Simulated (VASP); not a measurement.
## TiS: single point with PBE0(alpha)

Crystal: TiS.

```
CELL_PARAMETERS angstrom
3.26717 0.00000 0.00000
-1.63359 2.82945 0.00000
0.00000 0.00000 3.21706
ATOMIC_POSITIONS crystal
Ti 0.66667 0.33333 0.00000
S 0.00000 0.00000 0.50000
```

The cell comes from a database or a generator and needn't be the stable form of this composition.

```yaml
Program: VASP 6.6.1
Task: single point
Functional: PBE0(alpha)
Potentials_or_basis: VASP PAW PBE potentials, release 64 (Ti_sv, S)
Cutoff: 520 eV
k_mesh: 5 × 5 × 4
Occupations: fermi-dirac, width 0.05 eV
Spin: no spin polarisation
```

```json
{
 "Pressure": "-0.7 GPa",
 "Band gap on the k mesh": "none (metal or under the smearing width)"
}
```

Stress tensor (GPa, compression positive):
```
-0.40  0.00  0.00
 0.00 -0.40  0.00
 0.00  0.00 -1.21
```

Levels at points of the mesh, in eV from the Fermi level:
| k point | band 5 | band 6 | band 7 | band 8 | band 9 | band 10 | band 11 | band 12 | band 13 | band 14 |
| --- | --- | --- | --- | --- | --- | --- | --- | --- | --- | --- |
| (0.00, 0.00, 0.00) | -16.40 | -3.53 | -3.53 | -3.10 | -2.47 | 1.35 | 1.35 | 2.63 | 2.63 | 3.86 |
| (0.00, 0.00, 0.50) | -14.95 | -8.40 | -2.95 | -2.95 | -0.25 | -0.25 | 1.68 | 1.88 | 1.88 | 6.54 |

Wall time 2.5 min on 1 thread of AMD EPYC 9R45 96-Core Processor (Zen 5), with other jobs on the host, peak memory 0.11 GiB.

Caveat: the k mesh is coarse (spacing up to 0.49 Å⁻¹), so the values aren't converged, least of all with exact exchange; the PAW data sets were made with another functional, which shifts forces and pressure a little.
